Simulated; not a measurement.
**Calculated 43Ca NMR of the central transition for CaH8Cl2O4**

Cell: a Materials Project structure (computed, not necessarily an observed phase).

Space group P2_1/c (No. 14); a = 6.0895, b = 7.7941, c = 8.9387 Å, β = 109.93°.

```csv
site,Wyckoff,site symmetry,x,y,z
Ca,2a,-1,0.0000,0.5000,0.5000
H3,4e,1,0.1097,0.4399,0.1946
H7,4e,1,0.9038,0.5716,0.1479
H11,4e,1,0.5811,0.2716,0.4695
H15,4e,1,0.4177,0.7984,0.2030
Cl,4e,1,0.7017,0.7840,0.4340
O23,4e,1,0.0068,0.5048,0.2387
O27,4e,1,0.6820,0.3088,0.4097
```

One atom of each set is listed.

The numbers come from a DFT calculation (r2SCAN, plane waves and PAW, scalar-relativistic, 500 eV cutoff, Γ-centred 4×3×3 k-points, Fermi–Dirac smearing 0.02 eV).

43Ca has I = 7/2 and Q = -40.80 mb (Pyykkö 2018); at 35.2 T its Larmor frequency is ν₀ = 101.0 MHz. Only the quadrupole interaction is simulated: positions count from each site's isotropic chemical shift, and J coupling is left out, as are shift anisotropy and dipolar coupling, which fast spinning averages.

Problem. Simulate the second-order pattern (fast magic-angle spinning, Gaussian broadening 0.02 kHz) of site Ca (4 O at 2.35–2.36 Å, 2 Cl at 2.80 Å).

Solution. The calculation gives C_Q = -2.83 MHz and η = 0.34, so ν_Q = 0.202 MHz and the centre of gravity lies at -2.08 ppm (-0.210 kHz).

(offset (kHz), height): (-0.5403, 0), (-0.5229, 2), (-0.5055, 7), (-0.4882, 9), (-0.4708, 9), (-0.4534, 9), (-0.4360, 9), (-0.4187, 10), (-0.4013, 10), (-0.3839, 16), (-0.3666, 34), (-0.3492, 42), (-0.3318, 47), (-0.3144, 58), (-0.2971, 88), (-0.2797, 94), (-0.2623, 75), (-0.2450, 68), (-0.2276, 65), (-0.2102, 65), (-0.1928, 66), (-0.1755, 70), (-0.1581, 77), (-0.1407, 96), (-0.1234, 100), (-0.1060, 78), (-0.0886, 66), (-0.0712, 59), (-0.0539, 54), (-0.0365, 36), (-0.0191, 5), (-0.0018, 0)

The largest force is 0.6 eV/Å, so the atoms aren't at the calculated equilibrium and relaxing them would move these values.

The run behind this (30 atoms in its input) took 1.8 min on one thread of Arm Neoverse V1. Launch command: `dft run input.yaml --threads 1 --pin off --max-ram 2560MiB --backend cpu --events-out ev --progress --plain --runs-dir out`. The host was shared, and the program was a development build.
